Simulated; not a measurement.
How much do the gradients of Cu2O with Cl replacing O depend on the method?

Cell: a supercell of Cu2O (cuprite type, Pn-3m) built from an entry of the Crystallography Open Database (COD), with the ions relaxed around the defect (PBE).

```
Cu Cl O
1.0
     8.52000    0.00000    0.00000
     0.00000    8.52000    0.00000
     0.00000    0.00000    8.52000
Cu Cl O
32 1 15
Direct
  0.14220 0.14220 0.14220
  0.12417 0.12417 0.62613
  0.12417 0.62613 0.12417
  0.13037 0.61854 0.61854
  0.62613 0.12417 0.12417
  0.61854 0.13037 0.61854
  0.61854 0.61854 0.13037
  0.62552 0.62552 0.62552
  0.13037 0.38146 0.38146
  0.12417 0.37387 0.87583
  0.12417 0.87583 0.37387
  0.14220 0.85780 0.85780
  0.62552 0.37448 0.37448
  0.61854 0.38146 0.86963
  0.61854 0.86963 0.38146
  0.62613 0.87583 0.87583
  0.38146 0.38146 0.13037
  0.37448 0.37448 0.62552
  0.37387 0.87583 0.12417
  0.38146 0.86963 0.61854
  0.87583 0.37387 0.12417
  0.86963 0.38146 0.61854
  0.85780 0.85780 0.14220
  0.87583 0.87583 0.62613
  0.38146 0.13037 0.38146
  0.37387 0.12417 0.87583
  0.37448 0.62552 0.37448
  0.38146 0.61854 0.86963
  0.87583 0.12417 0.37387
  0.85780 0.14220 0.85780
  0.86963 0.61854 0.38146
  0.87583 0.62613 0.87583
  0.00000 0.00000 0.00000
  0.00000 0.00000 0.50000
  0.00000 0.50000 0.00000
  0.00000 0.50000 0.50000
  0.50000 0.00000 0.00000
  0.50000 0.00000 0.50000
  0.50000 0.50000 0.00000
  0.50000 0.50000 0.50000
  0.26562 0.26562 0.26562
  0.24886 0.24886 0.75114
  0.24886 0.75114 0.24886
  0.26562 0.73438 0.73438
  0.75114 0.24886 0.24886
  0.73438 0.26562 0.73438
  0.73438 0.73438 0.26562
  0.75114 0.75114 0.75114
```

Atoms are numbered from 1 in the order listed; like atoms form one site, named after its first atom.

First run. Computed with an electronic-structure code: DFT, PBE, plane waves and PAW, scalar-relativistic, collinear spin, 420 eV cutoff, Γ-centred 2×2×2 k-points, Fermi–Dirac smearing 0.01 eV. Start moments as typed (μB): 1 on each Cl, none on the rest.

```csv
site,atom,V_zz (10²¹ V/m²),η,m (μB)
Cu1,1,-5.15,0.00,0.00
Cu2,2,-5.85,0.10,0.00
Cu4,4,-6.37,0.07,0.00
Cu8,8,-5.47,0.00,0.00
Cl,33,0.00,–,0.00
O34,34,0.70,0.00,0.00
O36,36,0.94,0.00,0.00
O41,41,-0.82,0.00,0.00
O42,42,0.18,0.00,0.00
```

Second run. The same atoms and settings, except that the functional is r2SCAN and the cutoff is 500 eV.

Question: What does the second run give?

Answer: 

| site | atom | V_zz | η | change of V_zz | m (μB) |
| --- | --- | --- | --- | --- | --- |
| Cu1 | 1 | -7.70 | 0.00 | -2.55 | 0.00 |
| Cu2 | 2 | -8.41 | 0.07 | -2.56 | 0.00 |
| Cu4 | 4 | -9.01 | 0.05 | -2.64 | 0.00 |
| Cu8 | 8 | -7.99 | 0.00 | -2.52 | 0.00 |
| Cl | 33 | 0.00 | – | 0.00 | 0.00 |
| O34 | 34 | 0.70 | 0.00 | 0.00 | 0.00 |
| O36 | 36 | 0.90 | 0.00 | -0.04 | 0.00 |
| O41 | 41 | -0.84 | 0.00 | -0.02 | 0.00 |
| O42 | 42 | 0.18 | 0.00 | 0.00 | 0.00 |

The largest change of V_zz is on Cu4, from -6.37 to -9.01. In per cent, |V_zz| changes by +42 to +49 on Cu (all sites that start above 2). Other sites without a gradient aren't listed. The absolute magnetisation of the cell goes from 0.0 to 0.3 μB.

The defect repeats with the cell of 48 atoms, so it feels its images: sites between two images don't show the values beside a lone defect, and zeros or small values of η there can come from the images' arrangement. Cu carries a gradient in the pure host already, so the values there aren't the defect's effect alone. The relaxation keeps the site symmetry -43m of the start, so the impurity can't leave its site; a distortion that would localise the partly filled state isn't explored. The defect cell has no gap above 0.1 eV on its mesh, so the values can hang on the smearing and the k-mesh. Semilocal functionals underestimate gradients at Cu(I) with two or three neighbours, in Cu₂O by a fifth to nearly a half.
For the first run: The cell keeps the host's lattice, where the PBE pressure is 7 GPa. The start moments die out, and the run ends without spin.
For the second run: The program didn't check the stability of this electronic state in full, so a lower one may lie near. The run lost most of its start moments on Cl; a state with other moments may lie lower.

Run times: of two timed runs behind this (inputs of 48 atoms), the shorter took 4.4 min of wall time and the longer 6.4 min, on 4 threads of Arm Neoverse V1. Launch command: `dft run input.yaml --threads 4 --pin off --max-ram 10240MiB --backend cpu --events-out ev --progress --plain --runs-dir out`. The machines were shared with other jobs. The program was a development build.
